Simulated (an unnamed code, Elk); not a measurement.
# BAs: computed DOS

```yaml
crystal:
  lattice:
    - [0.00000, 2.38850, 2.38850]
    - [2.38850, 0.00000, 2.38850]
    - [2.38850, 2.38850, 0.00000]
  atoms:
    - { symbol: B, position: [0.00000, 0.00000, 0.00000] }
    - { symbol: As, position: [0.75000, 0.75000, 0.75000] }
```

The cell is COD entry 9008833, as deposited and not checked against the literature; nothing was relaxed.

Theory: Elk 11.2.3 with local patches, DFT, PBE, all-electron APW+lo, Dirac cores, scalar-relativistic bands.

Numerical set-up: a Γ-centred 12×12×12 k mesh, Fermi–Dirac smearing of 0.0544 eV, R·Kmax = 8 on the mean sphere radius, lmax = 10, no spin polarisation; the unnamed code's LAPW agrees with Elk's plain run of this crystal within 0.15 eV in the gap (where the two part, Elk's levels and gaps are left out).

States per eV and cell, averaged over 0.6 eV, from -9.0 to 5.8 eV, with energies (bin centres) from the valence-band top; empty bins are left out. The partial columns, the largest 4 alone, are parts inside the muffin-tin spheres by angular momentum, or the part between the spheres (interstitial), summed over atoms of an element.

```csv
E (eV),total,interstitial,As p,B p,B s
-8.8,0.06,0.03,0.01,0.00,0.01
-8.2,0.88,0.49,0.17,0.03,0.16
-7.6,0.91,0.49,0.17,0.03,0.16
-7.1,0.44,0.23,0.08,0.02,0.06
-6.5,0.30,0.15,0.06,0.02,0.04
-5.9,0.46,0.25,0.10,0.05,0.03
-5.3,0.83,0.47,0.20,0.10,0.03
-4.8,0.82,0.45,0.20,0.11,0.03
-4.2,1.07,0.58,0.27,0.16,0.03
-3.6,1.14,0.60,0.30,0.19,0.02
-3.0,1.06,0.54,0.28,0.18,0.02
-2.4,0.99,0.49,0.28,0.19,0.01
-1.9,0.77,0.37,0.22,0.15,0.01
-1.3,0.40,0.19,0.11,0.08,0.00
-0.7,0.21,0.09,0.06,0.05,0.00
-0.1,0.04,0.02,0.01,0.01,0.00
1.0,0.01,0.01,0.00,0.00,0.00
1.6,0.18,0.12,0.01,0.01,0.01
2.2,0.45,0.30,0.03,0.04,0.02
2.8,0.80,0.49,0.05,0.09,0.05
3.3,1.56,0.89,0.10,0.20,0.10
3.9,0.92,0.54,0.07,0.14,0.04
4.5,0.90,0.51,0.14,0.11,0.04
5.1,1.47,0.82,0.23,0.18,0.08
5.7,1.13,0.62,0.17,0.17,0.05
```

Wall times with 2 atoms in the input: unnamed code, 37 s, on one thread (processor not recorded). The unnamed code was a development build.
